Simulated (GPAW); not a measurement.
The system is CrB2.

```xyz
3
Lattice="2.9700 0.0000 0.0000 -1.4850 2.5721 0.0000 0.0000 0.0000 3.0700" Properties=species:S:1:pos:R:3 pbc="T T T"
Cr    0.0000    0.0000    0.0000
B     1.4850    0.8574    1.5350
B     0.0000    1.7147    1.5350
```

Base run:

| Item | Value |
| --- | --- |
| Program | GPAW 26.7.0 |
| Functional | PBEsol |
| Potentials or basis | PAW data sets generated in the run's folder for this functional |
| Cutoff | 800 eV |
| Basis | pw |
| k mesh | 8 × 8 × 6 |
| Occupations | fermi-dirac, width 0.05 eV |
| Spin | collinear spin, ferromagnetic start |
| Starting moments | [3.0, 0.0, 0.0] μB |

Its results: pressure -10.1 GPa; net moment 1.14 μB per cell; site moments Cr +1.11; B -0.01 μB.

Task: The run is repeated on the same cell with these changes: hubbard terms from none to Cr d U = 2 eV. What comes out?

Result: Pressure 4.4 GPa; net moment 2.22 μB per cell; site moments Cr +2.32; B -0.04 μB.

Caveats: a cell with one magnetic atom can't hold antiferromagnetic order, which such compounds often take; the U is typed as a test and isn't derived for this compound (some runs).

Wall time of the runs with 3 atoms in the input: PBEsol+U band structure, 58 s; PBEsol band structure, 64 s. They ran on one thread of Arm Neoverse V2. Each time covers all that its run computed. The hosts were shared with other jobs.
